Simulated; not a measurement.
The system is CrN.

```
CELL_PARAMETERS angstrom
2.93230 0.00000 0.00000
0.00000 2.93230 0.00000
0.00000 0.00000 4.13465
ATOMIC_POSITIONS crystal
Cr 0.50000 0.00000 0.26988
Cr 0.00000 0.50000 0.73012
N 0.00000 0.50000 0.23500
N 0.50000 0.00000 0.76501
```

The cell is a database's computed one.

Program: an electronic-structure code. Alike in all runs: task single point; level PBEsol; potentials or basis built-in PAW; cell as given; cutoff (eV) 420; smearing fermi-dirac 0.05 eV. Hardware: 2 threads of Arm Neoverse V1 (shared host).

Question: Order these runs on this cell by their wall time, lowest first.
A. spin off; k mesh 9 × 9 × 7
B. spin non-collinear, random start; k mesh 7 × 7 × 5
C. spin collinear, random start; k mesh 9 × 9 × 7

Answer: A (2.2 s), C (12 s), B (31 s).

Caveats: the starting moments weren't kept (some runs).
